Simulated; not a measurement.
LiAg, DFT, LDA, PAW with the program's default frozen-core files, scalar-relativistic, run on 1 thread of Arm Neoverse V2 on a shared host.

The cell comes from COD entry 9008815, which wasn't checked; take it as a given geometry. The listed cell was then made from it by scaling, straining or moving an atom.

Command: `dft run input.yaml --threads 1 --pin off --max-ram 3072MiB --backend cpu --events-out ev --progress --plain --runs-dir out`

```yaml
crystal:
  lattice:
    - [3.19968, 0.0, 0.0]
    - [0.0, 3.19968, 0.0]
    - [0.0, 0.0, 3.168]
  atoms:
    - { symbol: Li, position: [0.0, 0.0, 0.0] }
    - { symbol: Ag, position: [0.5, 0.5, 0.5] }
kpoints:
  mp_grid: { grid: [13, 13, 13] }
scf:
  occupations: { method: fermi_dirac, width: 0.05 }
hamiltonian:
  xc: lda
  pseudopotentials: { kind: paw }
output:
  forces: true
  stress: true
  eigenvalues: true
  efg: { contact_densities: true }
  write_density: true
  write_potential: true
  elf: true
  volumetric_format: npy
```

Question: How large is the problem that the program sets up?

Answer: 196 irreducible k-points, 619 plane waves at Γ, 15 bands.

Question: Estimate the wall time and the peak memory.

Answer: 6.7 s of wall time for 6 SCF iterations, with a peak of 0.39 GiB. Times on shared machines scatter by tens of per cent.

Question: And the same cell and mesh by crystal-made all-electron datasets, asked for forces, stress, eigenvalues, efg, on the same hardware?

Answer: 9.8 s, peak memory 0.46 GiB.
